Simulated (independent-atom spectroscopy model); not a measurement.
Ion backscattering of NbS₂Cl₂

Material: NbS₂Cl₂, density 3.482 g/cm³ (from a cell in the Crystallography Open Database). Simulated ion backscattering from a thin film (Rutherford cross sections with L'Ecuyer screening, mean atomic weights, no energy loss or resonances); ideal resolution, and atoms about as light as the ion give no peak.

Conditions: 0.3 MeV ¹H ions, scattering angle 170°.

```
energy (keV)  assignment  relative intensity  kinematic factor  cross section (b/sr)
       264.8           S                30.9            0.8827                  3.71
       268.0          Cl                34.9            0.8933                  4.19
       287.4          Nb               100.0            0.9579                  24.0
```
